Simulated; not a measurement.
# Strain response of TiGeSb

These are results of an electronic-structure code, DFT PBEsol, scalar-relativistic, plane waves, PAW, not measurements. Run with 420 eV cutoff, 10×10×6 k-mesh, Gaussian smearing of 0.10 eV, no spin polarisation.

The relaxed crystal:

```yaml
crystal:
  lattice:
    - [3.67434, 0.00000, 0.00000]
    - [0.00000, 3.67434, 0.00000]
    - [0.00000, 0.00000, 8.14575]
  atoms:
    - { symbol: Ti, position: [0.50000, 0.00000, 0.24761] }
    - { symbol: Ti, position: [0.00000, 0.50000, 0.75239] }
    - { symbol: Ge, position: [0.00000, 0.00000, 0.00000] }
    - { symbol: Ge, position: [0.50000, 0.50000, 0.00000] }
    - { symbol: Sb, position: [0.50000, 0.00000, 0.61620] }
    - { symbol: Sb, position: [0.00000, 0.50000, 0.38380] }
```

Deformation: uniaxial strain along c, with the lengths of a and b and the atoms relaxed and the angles held, all within the symmetry that the strain leaves. Energies are extrapolated to zero smearing.

```tsv
strain (%)	ΔE (meV/atom)	a (Å)	b (Å)	c (Å)
-6.0	47.4	3.725	3.725	7.657
-4.0	20.3	3.705	3.705	7.820
-2.0	4.8	3.689	3.689	7.983
+0.0	0.0	3.674	3.674	8.146
+2.0	4.6	3.661	3.661	8.309
+4.0	17.3	3.649	3.649	8.472
+6.0	36.9	3.638	3.638	8.634
```

Problem. What stiffness (1/V) d²E/dε² at zero strain does a cubic fit over all points give?

Solution. A cubic fit gives (1/V) d²E/dε² = 205 GPa at zero strain (Young's modulus along this axis, angles held).

Problem. How does the free axis a answer a small strain?

Solution. Between the innermost points its strain is -0.19 times the applied one.

Wall time of the runs with 6 atoms in the input, where recorded: PBEsol single point, 31 s on one thread of Arm Neoverse V1; PBEsol cell relaxation (6 runs), 2.2 to 2.6 min each on one thread of Arm Neoverse V2. Launch command: `dft run input.yaml --threads 1 --pin off --max-ram 2560MiB --backend cpu --events-out ev --progress --plain --runs-dir out`. Each time covers all that its run computed. The hosts were shared with other jobs. The program was a development build.
